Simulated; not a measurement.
The system is InGaN2.

```xyz
4
Lattice="3.3993 0.0000 0.0000 -1.6996 2.9439 0.0000 0.0000 0.0000 5.5516" Properties=species:S:1:pos:R:3 pbc="T T T"
In    0.0000    0.0000    5.5427
Ga    1.6996    0.9813    2.7500
N     0.0000    0.0000    3.3433
N     1.6996    0.9813    0.8084
```

The cell comes from a database or a generator and needn't be the stable form of this composition.

```yaml
Program: an electronic-structure code
Task: single point
Functional: PBEsol
Potentials_or_basis: built-in PAW
Cutoff: "420 eV (not typed: the program's choice for these potentials)"
k_mesh: 9 × 9 × 5
Occupations: fermi-dirac, width 0.05 eV
Spin: no spin polarisation
```

On this cell: pressure -5.2 GPa; largest force 0.065 eV/Å; band gap on the k mesh 0.19 eV, direct.

The same run follows on a disturbed copy (atoms moved at random, drawn with an rms of 0.05 Å):

```
In Ga N
1.0
     3.39929    0.00000    0.00000
    -1.69964    2.94387    0.00000
     0.00000    0.00000    5.55161
In Ga N
1 1 2
Direct
  0.99160 0.99699 0.99553
  0.66612 0.31575 0.49121
  0.01377 0.01119 0.59958
  0.67098 0.33996 0.14601
```

What changes?

The energy moves by +9.5 meV/atom; pressure -4.9 GPa; largest force 0.591 eV/Å; band gap on the k mesh 0.18 eV, direct.

Forces on the atoms (eV/Å):
```
In   0.291  0.293  0.013
Ga  -0.038  0.533  0.252
N   -0.045 -0.488  0.137
N   -0.208 -0.338 -0.403
```

Stress tensor (GPa, compression positive):
```
-5.88 -0.63 -0.59
-0.63 -4.87 -0.93
-0.59 -0.93 -3.96
```

Caveats: odd divisions of the mesh miss points on the zone boundary, where band edges often lie, so the gap on the mesh can be too wide; spin-orbit coupling is left out, which moves the levels of the heavy elements; the PAW data sets come from PBE, with cores solved anew for the run's functional, which leaves a small shift of forces and pressure.

Run times: of two timed runs behind this (PBEsol single point; inputs of 4 atoms), the shorter needed 6.8 s of wall time and the longer 21 s, on one thread of Intel Xeon at 2.3 GHz. Launch command: `dft run input.yaml --threads 1 --pin off --max-ram 3584MiB --backend cpu --events-out ev --progress --plain --runs-dir out`. The hosts were shared, and the program was a development build.
